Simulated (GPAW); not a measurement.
A run of GPAW 26.7.0 is set up as follows.

run.py

```python
from ase import Atoms
from ase.dft.bandgap import bandgap
from ase.io import write
from ase.units import GPa
from gpaw import GPAW, PW

atoms = Atoms(['Al', 'Al', 'O', 'O', 'O'],
              cell=[[2.8843249483, -0.0288432495, 0.0],
                    [-1.467141461, 2.5123203027, 0.0],
                    [0.0, 0.0, 9.33675446]],
              scaled_positions=[[0.0, 0.0, 0.85000767],
                                [0.0, 0.0, 0.14999233],
                                [0.3333333333, 0.6666666667, 0.77768308],
                                [0.6666666667, 0.3333333333, 0.0],
                                [0.3333333333, 0.6666666667, 0.22231692]],
              pbc=True)

calc = GPAW(mode=PW(800),
            xc='PBE',
            kpts={'size': (8, 8, 3), 'gamma': True},
            occupations={'name': 'fermi-dirac', 'width': 0.05},
            nbands=24,
            convergence={'density': 1e-05, 'energy': 1e-05},
            maxiter=150,
            txt='gpaw.txt')
atoms.calc = calc
energy = atoms.get_potential_energy()
forces = atoms.get_forces()
stress = atoms.get_stress()
calc.write('gs.gpw')
write('result.traj', atoms)
print(f'Energy: {energy:.6f} eV')
print('Forces (eV/A):')
print(forces.round(4))
print('Stress (GPa):', (stress / GPa).round(3))
print('Fermi level:', round(calc.get_fermi_level(), 4), 'eV')
print(f'Gap: {bandgap(calc)[0]:.4f} eV, direct: {bandgap(calc, direct=True)[0]:.4f} eV')
```

Potentials or basis: GPAW PAW data sets (gpaw-data 1.2.1), pw.

Command:

```console
$ OMP_NUM_THREADS=1 python run.py
```

Question: Estimate the largest force.

Answer: 0.340 eV/Å.

Question: Estimate the pressure.

Answer: 1.6 GPa.

Question: What does it give for the band gap on the k mesh?

Answer: 4.81 eV, indirect (least direct gap 5.04 eV).

Forces on the atoms (eV/Å):
```
Al   0.288  0.007  0.181
Al   0.288  0.007 -0.181
O   -0.189 -0.008 -0.222
O   -0.197  0.002  0.000
O   -0.189 -0.008  0.222
```

Caveat: the density grid can change from cell to cell, which puts small steps into energies and stress; an odd mesh through Γ misses points on the zone boundary, where band edges often lie.

The PBE single point behind this (5 atoms in its input) needed 79 s of wall time on one thread of Arm Neoverse V2. The host was shared, so the time is rough.
